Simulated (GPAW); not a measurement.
# Ti (Fm-3m) in GPAW: equation of state with TPSS

Aim: the equation of state of Ti with TPSS.

All numbers are computed with GPAW 26.7.0; they aren't measurements. Logs are shortened: lines on timing, memory, paths and dates and some standing lists are left out, and cuts for length are marked. The log counts tension as positive stress, the text compression.

### 1 Starting point

The structure is cubic, space group Fm-3m (No. 225). The conventional cell has a = 4.060 Å, b = 4.060 Å, c = 4.060 Å, α = 90.00°, β = 90.00°, γ = 90.00°. Ti (site symmetry m-3m) is surrounded by 12 Ti at 2.87 Å.

This isn't the form of Ti at room conditions, which is hcp.

### 2 Equation of state, TPSS

File run.py:

```python
from ase.eos import EquationOfState
from ase.io import Trajectory, read
from ase.units import GPa
from gpaw import GPAW, PW

atoms = read('Ti.xyz')

traj = Trajectory('eos.traj', 'w')
volumes, energies = [], []
for x in [0.94, 0.96, 0.98, 1.0, 1.02, 1.04, 1.06]:
    a = atoms.copy()
    a.set_cell(atoms.cell * x**(1 / 3), scale_atoms=True)
    calc = GPAW(mode=PW(600),
                xc='MGGA_X_TPSS+MGGA_C_TPSS',
                kpts={'size': (11, 11, 11), 'gamma': True},
                occupations={'name': 'fermi-dirac', 'width': 0.05},
                nbands=14,
                convergence={'density': 1e-05, 'energy': 1e-05},
                eigensolver='davidson',
                maxiter=150,
                txt=f'eos-{x:.2f}.txt')
    a.calc = calc
    energies.append(a.get_potential_energy(force_consistent=True))
    volumes.append(a.get_volume())
    p = -a.get_stress()[:3].mean() / GPa
    calc.write(f'eos-{x:.2f}.gpw')
    traj.write(a)
    print(f'{x:.2f} {volumes[-1]:10.4f} A^3 {energies[-1]:14.6f} eV {p:9.3f} GPa', flush=True)

v0, e0, B = EquationOfState(volumes, energies, eos='birchmurnaghan').fit()
print(f'V0 = {v0:.4f} A^3, E0 = {e0:.6f} eV, B0 = {B / GPa:.2f} GPa')
```

File Ti.xyz:

```xyz
1
Lattice="0.0000000000 2.0300000000 2.0300000000 2.0300000000 0.0000000000 2.0300000000 2.0300000000 2.0300000000 0.0000000000" Properties=species:S:1:pos:R:3 pbc="T T T"
Ti     0.0000000000      0.0000000000      0.0000000000
```

Potentials or basis: GPAW PAW data sets (gpaw-data 1.2.1), pw.

On the command line:

```bash
OMP_NUM_THREADS=1 python run.py
```

Output:

```text
__  _  _
 | _ |_)|_||  |
 |__||  | ||/\| - 26.7.0

Input parameters:
  mode=PW(ecut=600.0),
  convergence={'density': 1e-05, 'energy': 1e-05},
  eigensolver=Davidson(niter=2),
  kpts=MonkhorstPack(size=(11, 11, 11), gamma=True),
  maxiter=150,
  nbands=14,
  occupations=Occupations(name='fermi-dirac', width=0.05),
  xc=XC(name='MGGA_X_TPSS+MGGA_C_TPSS')

Diagonalizing LCAO Hamiltonian
Converting LCAO to pw mode

       Ti

Atoms  # Å, Bohr magnetons
|   | symbol |        x |        y |        z |    initial magnetic moments |
|---|--------|----------|----------|----------|-----------------------------|
| 0 |     Ti | 0.000000 | 0.000000 | 0.000000 | ( 0.0000,  0.0000,  0.0000) |

Unit cell  # Å
| periodic |        x |        y |        z |  lengths |    angles |
|----------|----------|----------|----------|----------|-----------|
|      yes | 0.000000 | 1.988560 | 1.988560 | 2.812248 | 60.000000 |
|      yes | 1.988560 | 0.000000 | 1.988560 | 2.812248 | 60.000000 |
|      yes | 1.988560 | 1.988560 | 0.000000 | 2.812248 | 60.000000 |

Number of symmetries: 48
Symmetry operations  # r_c * U_cc + t_c -> r_c
|    | kind |            matrix            |
|----|------|------------------------------|
|  0 |  σ   |  1, 0, 0,  1, 0,-1,  1,-1, 0 |
|  1 |  C2  |  1, 0, 0,  1,-1, 0,  1, 0,-1 |
|  2 |  E   |  1, 0, 0,  0, 1, 0,  0, 0, 1 |
|  3 |  σ   |  1, 0, 0,  0, 0, 1,  0, 1, 0 |
|  4 |  C4  |  1, 0,-1,  1, 0, 0,  1,-1, 0 |
|  5 |  S6  |  1, 0,-1,  1,-1, 0,  1, 0, 0 |
|  6 |  σ   |  1, 0,-1,  0, 1,-1,  0, 0,-1 |
|  7 |  C3  |  1, 0,-1,  0, 0,-1,  0, 1,-1 |
|  8 |  S6  |  1,-1, 0,  1, 0, 0,  1, 0,-1 |
|  9 |  C4  |  1,-1, 0,  1, 0,-1,  1, 0, 0 |
| 10 |  C3  |  1,-1, 0,  0,-1, 1,  0,-1, 0 |
| 11 |  σ   |  1,-1, 0,  0,-1, 0,  0,-1, 1 |
| 12 |  σ   |  0, 1, 0,  1, 0, 0,  0, 0, 1 |
| 13 |  C4  |  0, 1, 0,  0, 1,-1, -1, 1, 0 |
| 14 |  C3  |  0, 1, 0,  0, 0, 1,  1, 0, 0 |
| 15 |  S6  |  0, 1, 0, -1, 1, 0,  0, 1,-1 |
| 16 |  C2  |  0, 1,-1,  1, 0,-1,  0, 0,-1 |
| 17 |  σ   |  0, 1,-1,  0, 1, 0, -1, 1, 0 |
| 18 |  S4  |  0, 1,-1,  0, 0,-1,  1, 0,-1 |
| 19 |  C4  |  0, 1,-1, -1, 1, 0,  0, 1, 0 |
| 20 |  C3  |  0, 0, 1,  1, 0, 0,  0, 1, 0 |
| 21 |  σ   |  0, 0, 1,  0, 1, 0,  1, 0, 0 |
| 22 |  S6  |  0, 0, 1,  0,-1, 1, -1, 0, 1 |
| 23 |  C4  |  0, 0, 1, -1, 0, 1,  0,-1, 1 |
| 24 |  S4  |  0, 0,-1,  1, 0,-1,  0, 1,-1 |
| 25 |  C3  |  0, 0,-1,  0, 1,-1,  1, 0,-1 |
| 26 |  C2  |  0, 0,-1,  0,-1, 0, -1, 0, 0 |
| 27 |  S6  |  0, 0,-1, -1, 0, 0,  0,-1, 0 |
| 28 |  S4  |  0,-1, 1,  1,-1, 0,  0,-1, 0 |
| 29 |  C4  |  0,-1, 1,  0, 0, 1, -1, 0, 1 |
| 30 |  C2  |  0,-1, 1,  0,-1, 0,  1,-1, 0 |
| 31 |  σ   |  0,-1, 1, -1, 0, 1,  0, 0, 1 |
| 32 |  C3  |  0,-1, 0,  1,-1, 0,  0,-1, 1 |
| 33 |  S6  |  0,-1, 0,  0, 0,-1, -1, 0, 0 |
| 34 |  S4  |  0,-1, 0,  0,-1, 1,  1,-1, 0 |
| 35 |  C2  |  0,-1, 0, -1, 0, 0,  0, 0,-1 |
| 36 |  C2  | -1, 1, 0,  0, 1, 0,  0, 1,-1 |
| 37 |  S6  | -1, 1, 0,  0, 1,-1,  0, 1, 0 |
| 38 |  S4  | -1, 1, 0, -1, 0, 1, -1, 0, 0 |
| 39 |  C3  | -1, 1, 0, -1, 0, 0, -1, 0, 1 |
| 40 |  S6  | -1, 0, 1,  0, 0, 1,  0,-1, 1 |
| 41 |  C2  | -1, 0, 1,  0,-1, 1,  0, 0, 1 |
| 42 |  C3  | -1, 0, 1, -1, 1, 0, -1, 0, 0 |
| 43 |  S4  | -1, 0, 1, -1, 0, 0, -1, 1, 0 |
| 44 |  C2  | -1, 0, 0,  0, 0,-1,  0,-1, 0 |
| 45 |  i   | -1, 0, 0,  0,-1, 0,  0, 0,-1 |
| 46 |  σ   | -1, 0, 0, -1, 1, 0, -1, 0, 1 |
| 47 |  C2  | -1, 0, 0, -1, 0, 1, -1, 1, 0 |

BZ-sampling:
  Number of BZ points: 1331
  Number of IBZ points: 56

  Monkhorst-Pack size: [11, 11, 11]
  Monkhorst-Pack shift: [0, 0, 0]

K-points  # in reciprocal-cell coordinates
|     |                                coordinates |     weight |
|-----|--------------------------------------------|------------|
|   0 | (  0.00000000,   0.00000000,   0.00000000) | 0.00075131 |
|   1 | (  0.09090909,   0.09090909,   0.00000000) | 0.00450789 |
|   2 | (  0.09090909,   0.09090909,   0.09090909) | 0.00601052 |
|   3 | (  0.18181818,   0.09090909,   0.09090909) | 0.00901578 |
|   4 | (  0.18181818,   0.18181818,   0.00000000) | 0.00450789 |
|   5 | (  0.18181818,   0.18181818,   0.09090909) | 0.01803156 |
|   6 | (  0.18181818,   0.18181818,   0.18181818) | 0.00601052 |
|   7 | (  0.27272727,   0.18181818,   0.09090909) | 0.01803156 |
|   8 | (  0.27272727,   0.18181818,   0.18181818) | 0.01803156 |
|   9 | (  0.27272727,   0.27272727,   0.00000000) | 0.00450789 |
| ... |                                            |            |
|  55 | (  0.45454545,   0.45454545,   0.45454545) | 0.00601052 |

Plane wave coefficients: 534
Cutoff: 600.0 eV

Spin-components: 1 (collinear spins)
Bands:           14
Projectors:      6
Spin-degeneracy: 2
Datatype:        complex128

Parallelization:
  kpt:    1
  domain: 1
  band:   1

Density:
  Valence electrons: 12.0
  Components: 1
  Grid points: [16 16 16]
  Charge: 0.0  # |e|

Potential:
  Grid points: [16 16 16]

species:
  Ti:
    name:    Titanium
    Z:       22.0
    valence: 12
    core:    10
    charge:  0.0  # [|e|]
    compensation charges:
      type: gauss
      rc: 0.38  # [Å]
      lmax: 2
    cutoffs:
      filter: 2.23  # [Å]
      core: 1.02  # [Å]
    projectors
    | kind |    occ | energy [eV] | rcut [Å] |
    |------|--------|-------------|----------|
    |   3s |  2.000 |     -62.623 |    1.270 |
    |   4s |  2.000 |      -4.466 |    1.270 |
    |   3p |  6.000 |     -38.862 |    1.058 |
    |   4p |  0.000 |      -1.466 |    1.058 |
    |   3d |  2.000 |      -4.258 |    1.058 |
    |    d |        |      22.953 |    1.058 |

    Using partial waves for Ti as LCAO basis

Reference energy: -23224.014282  # eV

eigensolver:
  Davidson
  Converge bands: occupied
  niter=2

density mixing:
  MSR1-Mixer
  Pratt-step length: 0.05
  Maximum mixing coefficient: 0.75
  Old densities: 10
  SVD Regularization: 0.005
  Good broyden scale: 1.0
  Trust region scale: 1.0
  Backstep threshold: 4.0
  History deletion threshold: 6.0
  Fourier metric: weight=20.0, sigma=0.015

occupation numbers:
  Fermi-Dirac:
    width: 0.0500  # eV

poisson solver:
  ecut: 4800.0  # eV

xc functional:
  name: MGGA_X_TPSS+MGGA_C_TPSS with 2 nearest neighbor stencil

convergence criteria:
[... 6 lines left out ...]
|iter     | |      energy | eigst |  dens |
|---------|-|-------------|-------|-------|
|iter:   1| |  360.506409 | +6.20 |       |
|iter:   2| |   75.778423 | +2.58 | -0.01 |
|iter:   3| |  -13.559476 | +1.58 | -0.78 |
|iter:   4| |  -13.810384 | +0.02 | -1.19 |
|iter:   5| |  -13.638281 | -2.11 | -1.18 |
|iter:   6| |  -13.437832 | -1.65 | -1.30 |
|iter:   7| |  -13.523668 | -1.88 | -1.79 |
|iter:   8| |  -13.521689 | -3.70 | -1.56 |
|iter:   9| |  -13.472178 | -2.94 | -1.58 |
|iter:  10| |  -13.455858 | -3.09 | -1.84 |
|iter:  11| |  -13.455667 | -4.81 | -2.15 |
|iter:  12| |  -13.453980 | -3.96 | -2.19 |
|iter:  13| |  -13.454267 | -4.19 | -2.44 |
|iter:  14| |  -13.454335 | -5.08 | -3.11 |
|iter:  15| |  -13.454339c| -6.18 | -3.77 |
|iter:  16| |  -13.454338c| -7.65c| -4.30 |
|iter:  17| |  -13.454338c| -9.18c| -5.22c|

Converged in 17 steps
Energy contributions relative to reference atoms: (reference = -23224.014282)

Energy contributions:
  Kinetic:           8.141011
  Coulomb:          -7.071195
  Zero:              0.105969
  External:          0.000000
  Xc:              -14.625518
  Entropy:          -0.009210
  Spinorbit:         0.000000
  ----------------------------
  Free energy:     -13.458943
  Extrapolated:    -13.454338

dipole moment: (-12.660631, -12.660631, -12.660631)  # |e|*Ang

Fermi level: 9.541
Eigenvalues  # (at kpt = [0.000, 0.000, 0.000])
| band index |      eig [eV] | occ [0-2] |
|------------|---------------|-----------|
|          0 |       -47.863 |     2.000 |
|          1 |       -23.146 |     2.000 |
|          2 |       -23.146 |     2.000 |
|          3 |       -23.146 |     2.000 |
|          4 |         3.255 |     2.000 |
|          5 |        10.512 |     0.000 |
|          6 |        10.512 |     0.000 |
|          7 |        10.512 |     0.000 |
|          8 |        12.455 |     0.000 |
|          9 |        12.455 |     0.000 |
|         10 |        25.266 |     0.000 |
|         11 |        30.278 |     0.000 |
|         12 |        30.278 |     0.000 |
|         13 |        30.278 |     0.000 |

No gap
No difference between direct/indirect transitions

Stress tensor  # eV/Ang^3
|         x |         y |         z |
|-----------|-----------|-----------|
| -0.060059 | -0.000000 | -0.000000 |
| -0.000000 | -0.060059 |  0.000000 |
| -0.000000 |  0.000000 | -0.060059 |

# Writing to eos-0.94.gpw (mode='')
```

Wall time 6 min (1 thread of Arm Neoverse V1, shared host); peak memory 0.54 GiB.

Results:

| Property | Result |
| --- | --- |
| Equilibrium volume | 17.12 Å³/atom (rough: see the caveat) |
| Bulk modulus | 111 GPa (rough) |

Energy against volume, from the lowest point:
```
volume (Å³/atom)  energy (meV/atom)
          15.727              44.77
          16.062              25.08
          16.396              11.24
          16.731               3.01
          17.065               0.00
          17.400               1.53
          17.735               7.13
```

Caveat: the PAW data sets were made with another functional, which shifts forces and pressure a little.
